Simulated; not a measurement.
Crystal: Ag2S.

```
CELL_PARAMETERS angstrom
0.00000 3.12399 3.12399
3.12399 0.00000 3.12399
3.12399 3.12399 0.00000
ATOMIC_POSITIONS crystal
Ag 0.25000 0.25000 0.25000
Ag 0.75000 0.75000 0.75000
S 0.00000 0.00000 0.00000
```

The cell is a database's computed one.

* Program: an electronic-structure code
* Task: relaxation of cell and atoms
* Functional: BLYP
* Dispersion: D3(BJ)
* Potentials or basis: built-in PAW
* Cutoff: 420 eV (not typed: the program's choice for these potentials)
* k mesh: 7 × 7 × 7
* Occupations: fermi-dirac, width 0.05 eV
* Spin: no spin polarisation

At the start: volume 20.33 Å³/atom.

Question: Where does the relaxation end?

Answer: It ends after 5 steps and the volume is 19.49 Å³/atom (-4.1 %); space group Fm-3m (No. 225, to 0.05 Å).

Step by step:
```tsv
step	energy change (eV)	largest force (eV/Å)	volume (Å³)
1	0.0000	0.0000	60.98
2	-0.0215	0.0000	57.90
3	-0.0227	0.0000	58.53
4	-0.0227	0.0000	58.48
5	-0.0219	0.0000	58.48
```

Final structure:
```yaml
crystal:
  lattice:
    - [0.00000, 3.08079, 3.08079]
    - [3.08079, 0.00000, 3.08079]
    - [3.08079, 3.08079, 0.00000]
  atoms:
    - { symbol: Ag, position: [0.25000, 0.25000, 0.25000] }
    - { symbol: Ag, position: [0.75000, 0.75000, 0.75000] }
    - { symbol: S, position: [0.00000, 0.00000, 0.00000] }
```

Caveat: the plane-wave basis is chosen anew once the cell has moved, so the energies of steps on either side of that aren't comparable; the PAW data sets come from PBE, with cores solved anew for the run's functional, which leaves a small shift of forces and pressure.

Cost: the BLYP+D3(BJ) cell relaxation behind this (3 atoms in its input) took 4.1 s (wall time) on 2 threads of Intel Xeon Platinum 8175M (Skylake/Cascade Lake), with a peak memory of 0.41 GiB. Command: `dft run input.yaml --threads 2 --pin off --max-ram 5632MiB --backend cpu --events-out ev --progress --plain --runs-dir out`. The host was shared, and the program was a development build.
